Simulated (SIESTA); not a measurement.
Ag2S (Ag2S alpha) under changes of volume

One of the cells (18.949 Å³/atom); the others are scaled copies at fixed shape and fractional positions:

```xyz
12
Lattice="4.2310 0.0000 0.0000 0.0000 6.9300 0.0000 -2.9302 0.0000 7.7553" Properties=species:S:1:pos:R:3 pbc="T T T"
Ag    3.4242    5.6916    0.4948
Ag   -0.6583    2.2266    3.3828
Ag   -2.1234    1.2384    7.2605
Ag    1.9591    4.7034    4.3724
Ag    1.3661    3.5821    1.4929
Ag    1.3998    0.1171    2.3847
Ag   -0.0653    3.3479    6.2624
Ag   -0.0990    6.8129    5.3705
S    -0.0721    5.1143    2.8648
S     2.8379    1.6493    1.0128
S     1.3728    1.8157    4.8905
S    -1.5372    5.2807    6.7424
```

| Quantity | Value |
| --- | --- |
| Program | SIESTA 5.4.2 |
| Functional | PBEsol |
| Potentials or basis | PseudoDojo 0.4 standard (PBEsol files) |
| Basis | DZP (energy shift 0.003 Ry; two zetas on semicore shells) |
| Grid cutoff | 800 Ry |
| Energy shift | 0.003 Ry |
| k mesh | 5 × 3 × 3 |
| Occupations | fermi-dirac, width 0.05 eV |
| Spin | no spin polarisation |

```csv
volume (Å³/atom),energy over the lowest point (meV/atom),pressure (GPa),gap on the mesh (eV),largest force (eV/Å)
17.812,4.23,2.9,0.75,0.376
18.191,0.00,0.8,0.71,0.263
18.570,?,?,?,?
18.949,4.76,-2.6,0.64,0.118
19.328,12.69,-4.0,0.61,0.134
19.707,23.76,-5.3,0.58,0.194
20.086,37.56,-6.4,0.56,0.262
```

Q: What does the run at 18.570 Å³/atom give?

A: Energy over the lowest point 0.37 meV/atom; pressure -1.0 GPa; gap on the mesh 0.67 eV; largest force 0.171 eV/Å.

Worked out: A Birch-Murnaghan fit of order 3 (a polynomial in V^(-2/3)) to the other rows has its minimum at 18.35 Å³/atom with B0 = V·E''(V) = 89 GPa and B' = 5.2 at fixed shape and positions, which overstates the stiffness. It gives 0.36 meV/atom at 18.570 Å³/atom, against the run's 0.37, and -dE/dV = -1.0 GPa, against -1.0. A straight line through the other rows of the gap, of slope -1.6 eV per unit of ln V, gives 0.68 eV, against the run's 0.67.

Energies are extrapolated to zero smearing.

Caveats: short orbitals over semicore shells can move pressures by several GPa; an odd mesh through Γ misses points on the zone boundary, where band edges often lie; the basis of atomic orbitals isn't converged, which shifts pressures, moduli and gaps. Spin-orbit coupling on Ag is left out.

Time and hardware: 7 timed runs behind this (PBEsol single point; inputs of 12 atoms) took 2.8 to 3.2 min of wall time each (median 2.9 min), on one thread of Arm Neoverse V1. Launch command of the longest: `siesta < Ag2S.fdf > Ag2S.out 2>&1`. The hosts were shared with other jobs, which can slow a run.
